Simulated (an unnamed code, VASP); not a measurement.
# Ba5Sr3Ti8O24 (Ba0.68Sr0.32TiO3, tetragonal perovskite) in two plane-wave programs, part 3 of 3

Aim: how closely do two programs agree when they are given the same cell, functional and k mesh? The cell is invented: As first built, before any earlier steps moved the atoms or strained the cell (in the runner's words): 2x2x2 conventional cells of the BaTiO3 type (40 atoms: 24 O, 8 Ti, 3 Sr, 5 Ba); Ba/Sr share their sites, one random draw; start lattice of BaTiO3; atoms moved at random by 0.02 A. It may not be a known or stable phase. Of the first pair: The structure shown is the start of the unnamed-code relaxation below; VASP solves that cell, so the two are compared at the walk's first step.

VASP 6.6.1 and the unnamed code.

So far. Step 6 (VASP: single point, PBE, relaxed cell, pair 2): The run ends at a pressure of 1.15 GPa, with forces up to 0.074 eV/Å.

## Step 9: VASP: single point, PBE with D3(BJ), relaxed cell

Level of this step: PBE with D3(BJ), no spin polarisation; plane waves and PAW (O, Ti_sv, Sr_sv, Ba_sv); invented cell (VASP).

The same cell, functional and mesh now go to VASP, with its own data sets.

Contents of INCAR:

```
SYSTEM = Ba5Sr3Ti8O24
PREC = Accurate
ENCUT = 600
EDIFF = 1E-06
NELM = 120
ISMEAR = 0
SIGMA = 0.01
LREAL = Auto
ALGO = Normal
GGA = PE
IVDW = 12
NBANDS = 188
LASPH = .TRUE.
LORBIT = 11
LWAVE = .FALSE.
LCHARG = .FALSE.
ISIF = 2
ISYM = 0
GGA_COMPAT = .FALSE.
EFERMI = MIDGAP
KPAR = 4
```

Contents of POSCAR:

```
Ba5Sr3Ti8O24
1.0
    7.9469260000     -0.0071430000     -0.0072300000
   -0.0071460000      7.9426910000      0.0073090000
   -0.0073030000      0.0073790000      7.9491010000
O Ti Sr Ba
24 8 3 5
Direct
    0.2524200000      0.2573300000      0.0099000000
    0.2502700000      0.0055500000      0.2575900000
    0.9961700000      0.2573600000      0.2607600000
    0.2494800000      0.2593500000      0.5092100000
    0.2498700000      0.0056100000      0.7561900000
    0.9962500000      0.2573400000      0.7536900000
    0.2515800000      0.7474300000      0.0100000000
    0.2491400000      0.5033200000      0.2622000000
    0.9961200000      0.7472300000      0.2603000000
    0.2491400000      0.7463900000      0.5092200000
    0.2505700000      0.5033200000      0.7555800000
    0.9961600000      0.7474700000      0.7545500000
    0.7453300000      0.2573500000      0.0099800000
    0.7481800000      0.0055100000      0.2579000000
    0.4969900000      0.2599800000      0.2592100000
    0.7469100000      0.2599800000      0.5091400000
    0.7484900000      0.0055600000      0.7558000000
    0.4969200000      0.2593400000      0.7566300000
    0.7457800000      0.7472100000      0.0100400000
    0.7454300000      0.5033200000      0.2607000000
    0.4969600000      0.7456700000      0.2593200000
    0.7468400000      0.7456300000      0.5091800000
    0.7439000000      0.5033200000      0.7569700000
    0.4969100000      0.7464500000      0.7569600000
    0.2593400000      0.2473000000      0.2489900000
    0.2589400000      0.2475800000      0.7469400000
    0.2590200000      0.7397800000      0.2497800000
    0.2585900000      0.7397500000      0.7472900000
    0.7566900000      0.2467900000      0.2492000000
    0.7569000000      0.2473100000      0.7465500000
    0.7560900000      0.7396800000      0.2498000000
    0.7561100000      0.7397800000      0.7468700000
    0.0060600000      0.4960400000      0.5001200000
    0.5057800000      0.4960400000      0.9998300000
    0.5054200000      0.4960200000      0.5004900000
    0.0034000000      0.9974800000      0.0025700000
    0.0035000000      0.9976200000      0.5026700000
    0.0032100000      0.4980900000      0.0027700000
    0.5033100000      0.9976200000      0.0024700000
    0.5031100000      0.9977700000      0.5028700000
```

Contents of KPOINTS:

```
Points of the shifted mesh
8
Reciprocal
 0.2500000000  0.2500000000  0.2500000000 1
 0.2500000000  0.2500000000  0.7500000000 1
 0.2500000000  0.7500000000  0.2500000000 1
 0.2500000000  0.7500000000  0.7500000000 1
 0.7500000000  0.2500000000  0.2500000000 1
 0.7500000000  0.2500000000  0.7500000000 1
 0.7500000000  0.7500000000  0.2500000000 1
 0.7500000000  0.7500000000  0.7500000000 1
```

PAW data sets: O, Ti_sv, Sr_sv and Ba_sv (PBE family, release 64).

On the command line:

```sh
$ mpirun -np 4 vasp_std
```

Numbers of over 12 decimals in the logs are rounded to 6 here.

Output:

```text
[... set-up lines as in an earlier step ...]
 entering main loop
       N       E                     dE             d eps       ncg     rms          rms(c)
DAV:   1     0.476554733223E+04    0.47655E+04   -0.17126E+05  3008   0.207E+03
DAV:   2     0.631280413396E+03   -0.41343E+04   -0.39329E+04  3048   0.589E+02
DAV:   3    -0.318932332672E+03   -0.95021E+03   -0.91284E+03  3728   0.246E+02
DAV:   4    -0.399061211731E+03   -0.80129E+02   -0.79819E+02  4080   0.771E+01
[...]
DAV:  18    -0.320262998308E+03   -0.77632E-06   -0.14115E-05  3904   0.150E-02    0.574E-03
DAV:  19    -0.320262999483E+03   -0.11751E-05   -0.28424E-06  2248   0.757E-03    0.276E-03
DAV:  20    -0.320262999926E+03   -0.44299E-06   -0.70169E-07  1600   0.379E-03
   1 F= -.33082046E+03 E0= -.33082046E+03  d E =0.000000E+00
```

OUTCAR, selected parts (step 9):

```text
 Edisp (eV)  -10.55746

  Total       3.84840     3.76287     3.82574     0.03590    -0.04647     0.02481
  in kB      12.28874    12.01563    12.21638     0.11463    -0.14840     0.07924
  external pressure =       12.17 kB  Pullay stress =        0.00 kB

 POSITION                                       TOTAL-FORCE (eV/Angst)
 -----------------------------------------------------------------------------------
      2.00405      2.04216      0.07875         0.030948      0.007956     -0.031847
      1.98696      0.04420      2.04584         0.005386     -0.022987     -0.010567
      7.91275      2.03894      2.06749         0.026665      0.011784      0.016022
      1.97703      2.06191      4.04785         0.001381      0.033159     -0.030012
      1.98014      0.04835      6.00927         0.005691     -0.021720     -0.004754
      7.90978      2.04242      5.98584         0.028719      0.007758     -0.029123
      1.99387      5.93488      0.08314         0.025785     -0.019598     -0.030360
      1.97439      3.99787      2.08613         0.019805     -0.030804      0.015637
      7.90885      5.92982      2.06741         0.024349     -0.025729      0.011243
      1.97084      5.93032      4.05150         0.003484     -0.042464     -0.031194
      1.98215      4.00150      6.00805         0.024581     -0.032288     -0.022520
      7.90556      5.93538      5.99626         0.024590     -0.019359     -0.024159
      5.92117      2.03880      0.07582        -0.017087      0.011886     -0.028031
      5.94381      0.04032      2.04470         0.009800     -0.024266     -0.010787
[...]
-----------------------------------------------------------------------------------
    total drift:                               -0.020460     -0.001925      0.007620

  FREE ENERGIE OF THE ION-ELECTRON SYSTEM (eV)
  ---------------------------------------------------
  free  energy   TOTEN  =      -330.8204647308 eV

  energy  without entropy=     -330.8204647308  energy(sigma->0) =     -330.82046473

[... 2 further parts left out ...]
[key lines of the parts left out:]
E-fermi :   5.0240
```

The run ends at a pressure of 1.22 GPa, with forces up to 0.056 eV/Å.

## Step 10: Differences

The two programs side by side:

```
              quantity  unnamed  VASP  difference
        pressure (GPa)    0.00   1.22       -1.21
gap on the k mesh (eV)   2.680  2.633      +0.047
```

Forces on 7 of the 40 atoms, those with the largest forces and the largest differences (eV/Å; atoms numbered as in POSCAR):

```
atom       unnamed x, y, z           VASP x, y, z
 O10   0.000, 0.001, 0.000  0.003, -0.042, -0.031
 O21  0.000, 0.001, -0.001  0.030, -0.043, -0.008
 O22   0.001, 0.001, 0.000  0.005, -0.043, -0.033
 O24   0.000, 0.001, 0.000  0.029, -0.042, -0.001
Ti25   0.001, 0.002, 0.001   -0.024, 0.033, 0.032
Ti29  -0.001, 0.002, 0.002   -0.032, 0.033, 0.033
Ti30  0.000, 0.002, -0.001   -0.030, 0.036, 0.025
```

The forces differ by 23 meV/Å r.m.s., where the r.m.s. force is 0.001 eV/Å in the unnamed code and 0.023 eV/Å in VASP: the atoms lie near their places of rest in the unnamed code, so a percentage would say little (all taken over all components). A gap on the mesh is an upper bound, since the band edges may lie between its points.

## Step 11: Results

```
r.m.s. force difference (single point, PBE, start cell, pair 1)               : 9.5 % of the r.m.s. force
r.m.s. force difference (single point, PBE, relaxed cell, pair 2)             : 30 meV/Å
difference in pressure (single point, PBE, relaxed cell, pair 2)              : -1.1 GPa
difference in gap on the k mesh (single point, PBE, relaxed cell, pair 2)     : 0.046 eV
r.m.s. force difference (single point, PBE with D3(BJ), relaxed cell)         : 23 meV/Å
difference in pressure (single point, PBE with D3(BJ), relaxed cell)          : -1.2 GPa
difference in gap on the k mesh (single point, PBE with D3(BJ), relaxed cell) : 0.047 eV
```

What this shows: The r.m.s. force difference is 9.5 % of the r.m.s. force (single point, PBE, start cell, pair 1), beyond the 3 % picked in this series as the mark of a large difference. What causes the difference of the single point, PBE, start cell, pair 1 pair stays open here. By the marks of this series, far apart in the single point, PBE, relaxed cell, pair 2 pair: the r.m.s. force difference, 30 meV/Å and the difference in pressure, -1.1 GPa. What causes the difference of the single point, PBE, relaxed cell, pair 2 pair stays open here. By the marks of this series, far apart in the single point, PBE with D3(BJ), relaxed cell pair: the r.m.s. force difference, 23 meV/Å and the difference in pressure, -1.2 GPa. What causes the difference of the single point, PBE with D3(BJ), relaxed cell pair stays open here. 1 further pair of this series is not shown here. How closely two codes agree says nothing of how well the functional describes the real material.

[Lines on the potential files, build, host, timing and source positions are cut from VASP's logs without a mark.]

[Logs are printed without paths, hosts, clocks, repeated set-up lines and the standing remarks that a program may print on its own settings, such as how far it seeks lower states.]

[Hosts, paths, dates, database ids (printed as entryN), source tags and the programs' standing remarks are cut or masked in the printed files.]

[VASP runs that did not converge can be left out without a line of their own.]
